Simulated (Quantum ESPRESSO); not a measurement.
# GaAs (F-43m): phonons against volume, part 4 of 7

Which modes of GaAs drive its thermal expansion?

Experimental results on record:
- volume expansion coefficient 16.2 1e-6/K, heat capacity C_P per formula unit 46.8 J/mol/K and bulk modulus 74.8 GPa near room temperature (given in “High-Throughput Prediction of Finite-Temperature Properties using the Quasi-Harmonic Approximation”, 2016, arXiv:1603.06924)

Quantum ESPRESSO 7.5; DFT LDA, scalar-relativistic, plane waves, PseudoDojo norm-conserving pseudopotentials.

So far. Step 3 (Relaxation): After the last step pw.x solved the final cell once more on a basis chosen for it, which moves the energy without moving the atoms. Step 4 (Self-consistent run): On a basis chosen for the relaxed cell the pressure is -0.095 GPa, small enough for phonons.

### Step 5. Forces on a displaced cell, k-mesh 4×4×4

One atom (for the harmonic constants) or a pair of atoms (for the cubic ones) is moved by a few hundredths of an ångström; the forces on all atoms give a column of force constants. The threshold is tight because the forces are small.

System of this step: GaAs. The structure is monoclinic, space group Cm (No. 8). Conventional cell: a = 13.717 Å, b = 7.920 Å, c = 7.920 Å, α = 90.00°, β = 125.26°, γ = 90.00°. Nearest to Ga lie 4 As at 2.41 to 2.44 Å. Nearest to Ga lie 4 As at 2.42 Å. Ga has 4 As at 2.42 Å nearest. Ga has 4 As at 2.42 Å nearest. Farther neighbours are not listed.

File disp-00001.in:

```
&CONTROL
  calculation = 'scf'
  prefix      = 'x'
  outdir      = './tmp'
  pseudo_dir  = './pseudo'
  tprnfor     = .true.
  disk_io     = 'none'
/
&SYSTEM
  ibrav       = 0
  nat         = 16
  ntyp        = 2
  ecutwfc     = 80.0
  occupations = 'smearing'
  smearing    = 'gaussian'
  degauss     = 0.002
/
&ELECTRONS
  conv_thr         = 1.0d-11
  mixing_beta      = 0.7
  electron_maxstep = 100
/
ATOMIC_SPECIES
 Ga     69.7230  Ga.upf
 As     74.9216  As.upf
CELL_PARAMETERS angstrom
     0.000000000    5.599972758    5.599972758
     5.599972758    0.000000000    5.599972758
     5.599972758    5.599972758    0.000000000
ATOMIC_POSITIONS crystal
 Ga     0.002525394   0.000000000   0.000000000
 Ga     0.500000000   0.000000000   0.000000000
 Ga     0.000000000   0.500000000   0.000000000
 Ga     0.500000000   0.500000000   0.000000000
 Ga     0.000000000   0.000000000   0.500000000
 Ga     0.500000000   0.000000000   0.500000000
 Ga     0.000000000   0.500000000   0.500000000
 Ga     0.500000000   0.500000000   0.500000000
 As     0.125000000   0.125000000   0.125000000
 As     0.625000000   0.125000000   0.125000000
 As     0.125000000   0.625000000   0.125000000
 As     0.625000000   0.625000000   0.125000000
 As     0.125000000   0.125000000   0.625000000
 As     0.625000000   0.125000000   0.625000000
 As     0.125000000   0.625000000   0.625000000
 As     0.625000000   0.625000000   0.625000000
K_POINTS automatic
 4 4 4 0 0 0
```

Command:

```sh
$ OMP_NUM_THREADS=1 mpirun -n 4 pw.x -nk 4 -in disp-00001.in > disp-00001.out
```

Output:

```text
[banner, memory and clock lines left out]
Program PWSCF v.7.5

     Message from routine setup:
     using ibrav=0 with symmetry is DISCOURAGED, use correct ibrav instead

     G-vector sticks info

     bravais-lattice index     =            0
     lattice parameter (alat)  =      14.9658  a.u.
     unit-cell volume          =    2370.1964 (a.u.)^3
     number of atoms/cell      =           16
     number of atomic types    =            2
     number of electrons       =       224.00
     number of Kohn-Sham states=          134
     kinetic-energy cutoff     =      80.0000  Ry
     charge density cutoff     =     320.0000  Ry
     scf convergence threshold =      1.0E-11
     mixing beta               =       0.7000
     number of iterations used =            8  plain     mixing
     Exchange-correlation= SLA  PW   NOGX NOGC
                           (   1   4   0   0   0   0   0)

     celldm(1)=  14.965795  celldm(2)=   0.000000  celldm(3)=   0.000000
     celldm(4)=   0.000000  celldm(5)=   0.000000  celldm(6)=   0.000000

     crystal axes: (cart. coord. in units of alat)
               a(1) = (   0.000000   0.707107   0.707107 )
               a(2) = (   0.707107   0.000000   0.707107 )
               a(3) = (   0.707107   0.707107   0.000000 )

     reciprocal axes: (cart. coord. in units 2 pi/alat)
               b(1) = ( -0.707107  0.707107  0.707107 )
               b(2) = (  0.707107 -0.707107  0.707107 )
               b(3) = (  0.707107  0.707107 -0.707107 )

     PseudoPot. # 1 for Ga read from file:
     ./pseudo/Ga.upf
     Pseudo is Norm-conserving + core correction, Zval = 13.0
     Using radial grid of 1858 points,  6 beta functions with:
                l(1) =   0
                l(2) =   0
                l(3) =   1
                l(4) =   1
                l(5) =   2
                l(6) =   2

     PseudoPot. # 2 for As read from file:
     ./pseudo/As.upf
     Pseudo is Norm-conserving + core correction, Zval = 15.0
     Using radial grid of 1326 points,  6 beta functions with:
                l(1) =   0
                l(2) =   0
                l(3) =   1
                l(4) =   1
                l(5) =   2
                l(6) =   2

     atomic species   valence    mass     pseudopotential
     Ga               13.00    69.72300     Ga( 1.00)
     As               15.00    74.92160     As( 1.00)

      2 Sym. Ops. (no inversion) found

   Cartesian axes

     site n.     atom                  positions (alat units)
         1        Ga     tau(   1) = (   0.0000000   0.0017857   0.0017857  )
         2        Ga     tau(   2) = (   0.0000000   0.3535534   0.3535534  )
         3        Ga     tau(   3) = (   0.3535534   0.0000000   0.3535534  )
         4        Ga     tau(   4) = (   0.3535534   0.3535534   0.7071068  )
         5        Ga     tau(   5) = (   0.3535534   0.3535534   0.0000000  )
         6        Ga     tau(   6) = (   0.3535534   0.7071068   0.3535534  )
         7        Ga     tau(   7) = (   0.7071068   0.3535534   0.3535534  )
         8        Ga     tau(   8) = (   0.7071068   0.7071068   0.7071068  )
         9        As     tau(   9) = (   0.1767767   0.1767767   0.1767767  )
        10        As     tau(  10) = (   0.1767767   0.5303301   0.5303301  )
        11        As     tau(  11) = (   0.5303301   0.1767767   0.5303301  )
        12        As     tau(  12) = (   0.5303301   0.5303301   0.8838835  )
        13        As     tau(  13) = (   0.5303301   0.5303301   0.1767767  )
        14        As     tau(  14) = (   0.5303301   0.8838835   0.5303301  )
        15        As     tau(  15) = (   0.8838835   0.5303301   0.5303301  )
        16        As     tau(  16) = (   0.8838835   0.8838835   0.8838835  )

     number of k points=    24  Gaussian smearing, width (Ry)=  0.0020
                       cart. coord. in units 2pi/alat
        k(    1) = (   0.0000000   0.0000000   0.0000000), wk =   0.0312500
        k(    2) = (   0.1767767   0.1767767  -0.1767767), wk =   0.1250000
        k(    3) = (  -0.3535534  -0.3535534   0.3535534), wk =   0.0625000
        k(    4) = (   0.3535534   0.0000000   0.0000000), wk =   0.0625000
        k(    5) = (  -0.1767767  -0.5303301   0.5303301), wk =   0.1250000
        k(    6) = (   0.0000000  -0.3535534   0.3535534), wk =   0.0625000
        k(    7) = (  -0.7071068   0.0000000   0.0000000), wk =   0.0312500
        k(    8) = (  -0.7071068   0.3535534   0.0000000), wk =   0.1250000
        k(    9) = (  -0.1767767   0.1767767   0.1767767), wk =   0.0625000
        k(   10) = (   0.1767767   0.1767767   0.1767767), wk =   0.0625000
        k(   11) = (   0.3535534  -0.3535534  -0.3535534), wk =   0.0312500
        k(   12) = (  -0.3535534  -0.3535534  -0.3535534), wk =   0.0312500
        k(   13) = (   0.0000000   0.3535534   0.0000000), wk =   0.1250000
        k(   14) = (   0.1767767  -0.5303301  -0.5303301), wk =   0.0625000
        k(   15) = (  -0.5303301  -0.1767767  -0.5303301), wk =   0.1250000
        k(   16) = (   0.5303301   0.1767767  -0.5303301), wk =   0.1250000
        k(   17) = (  -0.5303301   0.1767767   0.5303301), wk =   0.1250000
        k(   18) = (   0.5303301  -0.1767767   0.5303301), wk =   0.1250000
        k(   19) = (  -0.1767767  -0.5303301  -0.5303301), wk =   0.0625000
        k(   20) = (   0.0000000  -0.3535534  -0.3535534), wk =   0.0625000
        k(   21) = (  -0.3535534   0.0000000  -0.3535534), wk =   0.1250000
        k(   22) = (   0.3535534   0.0000000  -0.3535534), wk =   0.1250000
        k(   23) = (   0.0000000  -0.7071068   0.0000000), wk =   0.0625000
        k(   24) = (   0.3535534  -0.7071068  -0.0000000), wk =   0.0625000

     Dense  grid:   229137 G-vectors     FFT dimensions: (  90,  90,  90)

     Initial potential from superposition of free atoms

     starting charge     223.9819, renormalised to     224.0000
     Starting wfcs are  144 randomized atomic wfcs

     per-process dynamical memory:   668.9 Mb

     Self-consistent Calculation

     iteration #  1     ecut=    80.00 Ry     beta= 0.70
     Davidson diagonalization with overlap
     ethr =  1.00E-02,  avg # of iterations =  4.4

     Threshold (ethr) on eigenvalues was too large:
     Diagonalizing with lowered threshold

     Davidson diagonalization with overlap
     ethr =  1.64E-04,  avg # of iterations =  5.7

     total energy              =   -2917.71933846 Ry
     estimated scf accuracy    <       0.38170298 Ry

     iteration #  2     ecut=    80.00 Ry     beta= 0.70
     Davidson diagonalization with overlap
     ethr =  1.70E-04,  avg # of iterations =  2.6

[...]
iteration # 11     ecut=    80.00 Ry     beta= 0.70
     Davidson diagonalization with overlap
     ethr =  4.59E-13,  avg # of iterations =  2.0

     total energy              =   -2917.79605966 Ry
     estimated scf accuracy    <          5.7E-11 Ry

     iteration # 12     ecut=    80.00 Ry     beta= 0.70
     Davidson diagonalization with overlap
     ethr =  1.00E-13,  avg # of iterations =  2.0

     total energy              =   -2917.79605966 Ry
     estimated scf accuracy    <          2.5E-11 Ry

     iteration # 13     ecut=    80.00 Ry     beta= 0.70
     Davidson diagonalization with overlap
     ethr =  1.00E-13,  avg # of iterations =  1.8

     End of self-consistent calculation

          k = 0.0000 0.0000 0.0000 ( 28643 PWs)   bands (ev):

   -26.4855 -26.4835 -26.4827 -26.4728 -26.4722 -26.4682 -26.4680 -26.4680
   -26.4660 -26.4654 -26.4653 -26.4650 -26.4648 -26.4647 -26.4647 -26.4647
   -26.4644 -26.4640 -26.4639 -26.4633 -26.4615 -26.4614 -26.4612 -26.4568
   -26.4567 -26.4543 -26.4539 -26.4538 -26.4537 -26.4534 -26.4533 -26.4531
   -26.4528 -26.4504 -26.4502 -26.4466 -26.4459 -26.4439 -26.4348 -26.4343
    -6.1895  -6.1869  -6.1861  -6.1547  -6.1536  -6.1535  -6.1504  -6.0661
    -6.0660  -6.0646  -6.0447  -6.0446  -6.0439  -6.0435  -6.0435  -6.0427
    -6.0426  -6.0417  -6.0114  -6.0102  -6.0101  -6.0098  -6.0096  -6.0095
    -6.0086  -6.0085  -6.0078  -5.9827  -5.9819  -5.9776  -5.9753  -5.9748
    -5.9748  -5.9746  -5.9745  -5.9734  -5.9707  -5.9639  -5.9626  -5.9620
    -4.0969  -2.2629  -2.2505  -2.2505  -2.2387  -1.4867  -1.4791  -1.4711
     1.8847   1.8858   1.8862   2.0361   2.0481   2.0485   2.0615   6.1057
     6.1108   6.1126   6.1127   6.1144   6.1196   7.6907   7.7042   7.7064
     7.7072   7.7128   7.7136   7.7159   7.7292   8.8895   8.8972   8.9052
     9.3923   9.8202   9.8246   9.8249   9.8294  10.1886  10.2013  10.2141
    10.4437  10.4438  10.4439  12.5927  12.5978  12.6034  13.4922  13.4969
    13.5103  13.5105  13.5114  13.5117  13.5253  13.5301

          k = 0.1768 0.1768-0.1768 ( 28655 PWs)   bands (ev):

[...]
13.1872  13.5580  13.5767  14.2026  14.2029  14.2031

          k =-0.3536-0.3536 0.3536 ( 28660 PWs)   bands (ev):

[...]
13.6070  13.6138  14.8530  14.8538  15.0920  15.0993

          k = 0.3536 0.0000 0.0000 ( 28642 PWs)   bands (ev):

[...]
13.5937  13.5950  13.9319  13.9431  13.9437  13.9548

          k =-0.1768-0.5303 0.5303 ( 28640 PWs)   bands (ev):

[...]
14.3475  14.3552  14.3933  14.3973  14.4198  14.7635

          k = 0.0000-0.3536 0.3536 ( 28667 PWs)   bands (ev):

[...]
13.5133  14.3010  14.4846  14.4852  15.0659  15.0666

          k =-0.7071 0.0000 0.0000 ( 28618 PWs)   bands (ev):

[...]
14.5070  14.5079  14.5700  14.5757  14.5759  14.5808

          k =-0.7071 0.3536 0.0000 ( 28704 PWs)   bands (ev):

[...]
14.1934  14.2016  14.2024  14.2110  14.3202  14.3229

          k =-0.1768 0.1768 0.1768 ( 28655 PWs)   bands (ev):

[...]
13.1840  13.5595  13.5701  14.2020  14.2141  14.2143

          k = 0.1768 0.1768 0.1768 ( 28655 PWs)   bands (ev):

[...]
13.1973  13.5643  13.5753  14.1915  14.1916  14.2033

          k = 0.3536-0.3536-0.3536 ( 28660 PWs)   bands (ev):

[...]
13.6076  13.6089  14.8490  14.8599  15.0941  15.1063

          k =-0.3536-0.3536-0.3536 ( 28660 PWs)   bands (ev):

[...]
13.6048  13.6168  14.8463  14.8582  15.0844  15.0985

          k = 0.0000 0.3536 0.0000 ( 28642 PWs)   bands (ev):

[...]
13.5920  13.5968  13.9310  13.9430  13.9433  13.9558

          k = 0.1768-0.5303-0.5303 ( 28640 PWs)   bands (ev):

[...]
14.3473  14.3512  14.3967  14.4029  14.4184  14.7747

          k =-0.5303-0.1768-0.5303 ( 28640 PWs)   bands (ev):

[...]
14.3493  14.3539  14.3910  14.3936  14.4220  14.7618

          k = 0.5303 0.1768-0.5303 ( 28640 PWs)   bands (ev):

[...]
14.3494  14.3562  14.3901  14.3969  14.4205  14.7645

          k =-0.5303 0.1768 0.5303 ( 28640 PWs)   bands (ev):

[...]
14.3489  14.3525  14.3974  14.3996  14.4179  14.7684

          k = 0.5303-0.1768 0.5303 ( 28640 PWs)   bands (ev):

[...]
14.3463  14.3528  14.3940  14.3987  14.4216  14.7679

          k =-0.1768-0.5303-0.5303 ( 28640 PWs)   bands (ev):

[...]
14.3515  14.3553  14.3869  14.3943  14.4216  14.7638

          k = 0.0000-0.3536-0.3536 ( 28667 PWs)   bands (ev):

[...]
13.5135  14.3015  14.4778  14.4914  15.0662  15.2783

          k =-0.3536 0.0000-0.3536 ( 28667 PWs)   bands (ev):

[...]
13.5104  14.3034  14.4758  14.4874  15.0598  15.2728

          k = 0.3536 0.0000-0.3536 ( 28667 PWs)   bands (ev):

[...]
13.5162  14.2993  14.4817  14.4936  15.0628  15.0742

          k = 0.0000-0.7071 0.0000 ( 28618 PWs)   bands (ev):

[...]
14.5072  14.5098  14.5646  14.5755  14.5758  14.5861

          k = 0.3536-0.7071-0.0000 ( 28704 PWs)   bands (ev):

[...]
-5.9923  -5.9922  -5.9920  -5.9919  -5.9855  -5.9852  -5.9848  -5.9845
    -5.9788  -5.9786  -5.9769  -5.9768  -5.9701  -5.9700  -5.9694  -5.9692
    -2.9444  -2.9317  -2.9288  -2.9165  -1.7488  -1.7369  -1.7348  -1.7228
     2.3494   2.3573   2.3646   2.3723   4.0884   4.0961   4.0981   4.1055
     4.9143   4.9198   4.9251   4.9310   6.3803   6.3849   6.3910   6.3946
     6.4754   6.4802   6.4825   6.4879   7.5252   7.5366   7.5425   7.5544
    11.9150  11.9232  11.9254  11.9331  12.1881  12.1949  12.1959  12.2022
    12.3688  12.3759  12.3767  12.3847  14.0988  14.1032  14.1065  14.1093
    14.1907  14.1993  14.2053  14.2148  14.3229  14.3254

     the Fermi energy is     9.2703 ev

!    total energy              =   -2917.79605966 Ry
     estimated scf accuracy    <          2.4E-12 Ry
     smearing contrib. (-TS)   =      -0.00000000 Ry
     internal energy E=F+TS    =   -2917.79605966 Ry

     The total energy is F=E-TS. E is the sum of the following terms:
     one-electron contribution =   -1520.31681677 Ry
     hartree contribution      =     908.14716322 Ry
     xc contribution           =    -703.58637118 Ry
     ewald contribution        =   -1602.04003492 Ry

     convergence has been achieved in  13 iterations

     Forces acting on atoms (cartesian axes, Ry/au):

     atom    1 type  1   force =    -0.00020926   -0.00560312   -0.00560312
     atom    2 type  1   force =     0.00000657    0.00065401    0.00065401
     atom    3 type  1   force =     0.00033087   -0.00053804    0.00032273
     atom    4 type  1   force =    -0.00033361    0.00032097   -0.00054115
     atom    5 type  1   force =     0.00033087    0.00032273   -0.00053804
     atom    6 type  1   force =    -0.00033361   -0.00054115    0.00032097
     atom    7 type  1   force =    -0.00000173   -0.00001030   -0.00001030
     atom    8 type  1   force =     0.00000019    0.00008720    0.00008720
     atom    9 type  2   force =     0.00211799    0.00245702    0.00245702
     atom   10 type  2   force =    -0.00193980    0.00231983    0.00231983
     atom   11 type  2   force =     0.00001732    0.00034883    0.00037249
     atom   12 type  2   force =    -0.00000034   -0.00009685   -0.00010096
     atom   13 type  2   force =     0.00001732    0.00037249    0.00034883
     atom   14 type  2   force =    -0.00000034   -0.00010096   -0.00009685
     atom   15 type  2   force =    -0.00010381    0.00000366    0.00000366
     atom   16 type  2   force =     0.00010137    0.00000369    0.00000369

     Total force =     0.009869     Total SCF correction =     0.000012
     Message from routine punch:
     Nothing written, as per user request (disk_io='none')
```

Elapsed: 18 min, on 4 MPI ranks of Arm Neoverse V1, shared host.

This step gave:

```yaml
gap_on_the_k_mesh: 0.4871 eV
```

Force by atom:

```tsv
atom	x (eV/Å)	y (eV/Å)	z (eV/Å)	size
Ga1	-0.005	-0.144	-0.144	0.204
Ga2	0.000	0.017	0.017	0.024
Ga3	0.009	-0.014	0.008	0.018
Ga4	-0.009	0.008	-0.014	0.018
Ga5	0.009	0.008	-0.014	0.018
Ga6	-0.009	-0.014	0.008	0.018
Ga7	0.000	0.000	0.000	0.000
Ga8	0.000	0.002	0.002	0.003
As9	0.054	0.063	0.063	0.105
As10	-0.050	0.060	0.060	0.098
As11	0.000	0.009	0.010	0.013
As12	0.000	-0.002	-0.003	0.004
As13	0.000	0.010	0.009	0.013
As14	0.000	-0.003	-0.002	0.004
As15	-0.003	0.000	0.000	0.003
As16	0.003	0.000	0.000	0.003
```

At this level the gap is 0.49 eV on the k-mesh of the self-consistent run, which can miss the band edges.

### Step 6. Forces on a displaced cell, k-mesh 4×4×4 (run 2)

One atom (for the harmonic constants) or a pair of atoms (for the cubic ones) is moved by a few hundredths of an ångström; the forces on all atoms give a column of force constants. The threshold is tight because the forces are small.

disp-00002.in, as its differences from disp-00001.in of step 5:

```diff
@@ -30,3 +30,3 @@
 ATOMIC_POSITIONS crystal
- Ga     0.002525394   0.000000000   0.000000000
+ Ga     0.000000000   0.000000000   0.000000000
  Ga     0.500000000   0.000000000   0.000000000
@@ -38,3 +38,3 @@
  Ga     0.500000000   0.500000000   0.500000000
- As     0.125000000   0.125000000   0.125000000
+ As     0.127525394   0.125000000   0.125000000
  As     0.625000000   0.125000000   0.125000000
```

Command:

```sh
$ OMP_NUM_THREADS=1 mpirun -n 4 pw.x -nk 4 -in disp-00002.in > disp-00002.out
```

Output:

```text
[banner, memory and clock lines left out]
Program PWSCF v.7.5

     Message from routine setup:
     using ibrav=0 with symmetry is DISCOURAGED, use correct ibrav instead

     G-vector sticks info

     bravais-lattice index     =            0
     lattice parameter (alat)  =      14.9658  a.u.
     unit-cell volume          =    2370.1964 (a.u.)^3
     number of atoms/cell      =           16
     number of atomic types    =            2
[...]
atom    2 type  1   force =    -0.00211835    0.00245577    0.00245577
     atom    3 type  1   force =    -0.00001444    0.00036862    0.00035357
[...]
atom   15 type  2   force =     0.00000081   -0.00004898   -0.00004898
     atom   16 type  2   force =     0.00000022    0.00003147    0.00003147

     Total force =     0.010423     Total SCF correction =     0.000011
     Message from routine punch:
     Nothing written, as per user request (disk_io='none')
[key lines of the parts left out:]
!    total energy              =   -2917.79604516 Ry
the Fermi energy is     9.1233 ev
convergence has been achieved in  13 iterations
```

Elapsed: 19 min, on 4 MPI ranks.

(Continued in part 5 of 7.)

[Logs are printed without paths, hosts, clocks, repeated set-up lines and the standing remarks that a program may print on its own settings, such as how far it seeks lower states.]

[Hosts, paths, dates, database ids (printed as entryN), source tags and the programs' standing remarks are cut or masked in the printed files.]

[A step with changed settings may run another functional than the one named; its input shows which.]

[Of the runs on displaced cells, only some may be shown.]
